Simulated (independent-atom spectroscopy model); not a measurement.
## Li₃Hg: electron backscattering and penetration

Material: Li₃Hg, density 5.208 g/cm³ (from a cell in the Crystallography Open Database). Simulated by single-scattering Monte Carlo in a thick homogeneous target (6000 tracks per energy, so values carry statistical noise): Dirac partial-wave elastic cross sections of free atoms and continuous slowing down by the Joy-Luo formula, without straggling or secondary electrons. Tracks are followed down to 3 % of the beam energy or 100 eV, whichever is larger.

Input settings:

```yaml
task: "sem"
elements: ["Li", "Hg"]
counts: [3, 1]
density: 5.208   # g/cm^3
beam_energy: [2, 3, 20]   # keV
tilt: 45   # deg
```

Beam tilt 45° from the normal.

```
beam (keV)  backscatter coefficient  mean exit energy / beam energy  depth holding 99 % of tracks (nm)  median deposition depth (nm)  radius holding 90 % of exits (nm)
         2                     0.46                            0.72                                 68                            16                                 34
         3                     0.47                            0.73                                110                            28                                 59
        20                     0.55                            0.80                               1800                           480                                960
```

Run: 0.59 s of CPU time on 1 thread of Intel(R) Xeon(R) Processor @ 2.60GHz (shared host), peak memory 0.87 GiB.
